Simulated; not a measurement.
# AlNi$_{2}$: computed properties

All numbers below come from DFT PBE, scalar-relativistic, plane waves, PAW.

Plane waves to 420 eV, a k mesh through Γ of 12×12×8 on the computed 6-atom cell and Gaussian smearing (0.10 eV); no spin polarisation.

The structure is relaxed at this level of theory with its symmetry kept. Whether it is the stable form of this composition wasn't checked.

```cif
data_structure
_symmetry_space_group_name_H-M 'P 1'
_symmetry_Int_Tables_number 1
_cell_length_a 4.0243
_cell_length_b 4.0243
_cell_length_c 4.9708
_cell_angle_alpha 90.000
_cell_angle_beta 90.000
_cell_angle_gamma 120.000
_cell_volume 69.72
loop_
_atom_site_label
_atom_site_type_symbol
_atom_site_fract_x
_atom_site_fract_y
_atom_site_fract_z
_atom_site_occupancy
Al1 Al 0.33333 0.66667 0.19316 1
Al2 Al 0.66667 0.33333 0.80684 1
Ni1 Ni 0.33333 0.66667 0.68907 1
Ni2 Ni 0.66667 0.33333 0.31093 1
Ni3 Ni 0.00000 0.00000 0.50000 1
Ni4 Ni 0.00000 0.00000 0.00000 1
```

**Question.** Formation energy from the elements' standard states (uncorrected)?

**Answer.** -0.494 eV/atom.

**Question.** Density of states at the Fermi level?

**Answer.** 2.83 states/eV per cell.

**Question.** Löwdin character within 0.5 eV of the Fermi level?

**Answer.** Ni 3d 76 %, Al 3p 15 %.

**Question.** Bulk modulus?

**Answer.** 171 GPa.

**Question.** Its pressure derivative?

**Answer.** 4.5.

**Question.** Bader charges (e)?

**Answer.** Al (2 in the cell) 1.76, Ni (2 in the cell) -1.16, Ni (1 in the cell) -0.25, Ni (1 in the cell) -0.96.

A ferromagnetic start lost its moments in a first run, so spin was left out; other magnetic orders weren't tried.

Cost: 11 of the runs behind this needed 1.9 s to 2.4 min of wall time each (median 71 s), on one thread of AMD EPYC 7R43 (Zen 3), where recorded. Among them: PBE fixed-volume relaxation (7 runs), 60 to 79 s each; PBE cell relaxation, 2.1 min; PBE single point, 2.4 min. Launch command of the longest: `dft run input.yaml --threads 1 --pin off --max-ram 2560MiB --backend cpu --events-out ev --progress --plain --runs-dir out`. This isn't a like-for-like benchmark. Some hosts were shared with other jobs. The program was a development build.
